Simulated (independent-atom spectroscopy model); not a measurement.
Microprobe k-ratios of BaP₂Ru₂

Material: BaP₂Ru₂, density 6.647 g/cm³ (from a DFT-relaxed cell). Simulated microprobe data: single-scattering Monte Carlo (8000 tracks, Dirac elastic cross sections, Joy-Luo stopping), k-ratios against notional pure-element standards, absorption on the way out, no fluorescence or Coster-Kronig feeding. H to Be give no line.

Input settings:

```yaml
task: "epma"
elements: ["Ba", "P", "Ru"]
counts: [1, 2, 2]
density: 6.647   # g/cm^3
beam_energy: 20.0   # keV
take_off_angle: 52.5   # deg
```

Beam 20 keV at normal incidence, take-off angle 52.5°.

| line | mass share (%) | k-ratio | k / mass fraction | escaping fraction | mean depth (nm) |
| --- | --- | --- | --- | --- | --- |
| Ba Lα | 34.2 | 0.290 | 0.85 | 0.84 | 380 |
| P Kα | 15.4 | 0.128 | 0.83 | 0.64 | 430 |
| Ru Lα | 50.4 | 0.442 | 0.88 | 0.73 | 410 |

Run: 0.78 s of CPU time on 1 thread of Intel(R) Xeon(R) Processor @ 2.60GHz (shared host), peak memory 0.87 GiB. The time includes the standards where they had not yet been cached.
